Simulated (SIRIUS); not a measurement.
A run of SIRIUS 7.10.0:

File sirius.json:

```json
{
  "control": {
    "processing_unit": "cpu",
    "verbosity": 2,
    "num_bands_to_print": 20,
    "print_forces": true,
    "print_stress": true
  },
  "parameters": {
    "electronic_structure_method": "pseudopotential",
    "xc_functionals": ["XC_GGA_X_PBE", "XC_GGA_C_PBE"],
    "gk_cutoff": 9.2,
    "pw_cutoff": 18.4,
    "ngridk": [11, 11, 3],
    "shiftk": [0, 0, 0],
    "smearing": "fermi_dirac",
    "smearing_width": 0.0018374661,
    "num_bands": 20,
    "num_mag_dims": 0,
    "num_dft_iter": 100,
    "energy_tol": 1e-08,
    "density_tol": 1e-06
  },
  "iterative_solver": {
    "type": "davidson",
    "min_tolerance": 1e-09,
    "tolerance_scale": [0.1, 0.25]
  },
  "mixer": {
    "type": "anderson",
    "beta": 0.7,
    "max_history": 8
  },
  "settings": {
    "tol_ne": 1e-10,
    "pseudo_grid_cutoff": 6.5
  },
  "unit_cell": {
    "lattice_vectors": [
      [5.450584206712, 0.0, 0.0],
      [-2.725292103451, 4.720344388485, 0.0],
      [0.0, 0.0, 17.643908822278]
    ],
    "atom_coordinate_units": "lattice",
    "atom_types": ["Al", "O"],
    "atom_files": {
      "O": "O.json",
      "Al": "Al.json"
    },
    "atoms": {
      "Al": [
        [-0.009825, -0.004433, 0.855956],
        [0.003157, 0.009505, 0.148777]
      ],
      "O": [
        [0.314975, 0.667874, 0.780873],
        [0.65966, 0.33433, -0.001907],
        [0.341011, 0.677399, 0.221114]
      ]
    }
  }
}
```

Potentials or basis: PseudoDojo 0.4.1 PBE standard (scalar relativistic).

Command:

```console
$ upf_to_json O.upf
$ upf_to_json Al.upf
$ OMP_NUM_THREADS=1 sirius.scf --input=sirius.json --output=out.json --task=0
```

Hardware: 1 thread of Arm Neoverse V1 (shared host).

Task: How long does it take, and how much memory?

Result: Wall time 11 min on 1 thread of Arm Neoverse V1, on a shared host, peak memory 2.7 GiB. Counts: scf iterations 12, k points 182, plane waves 5949, bands 20.
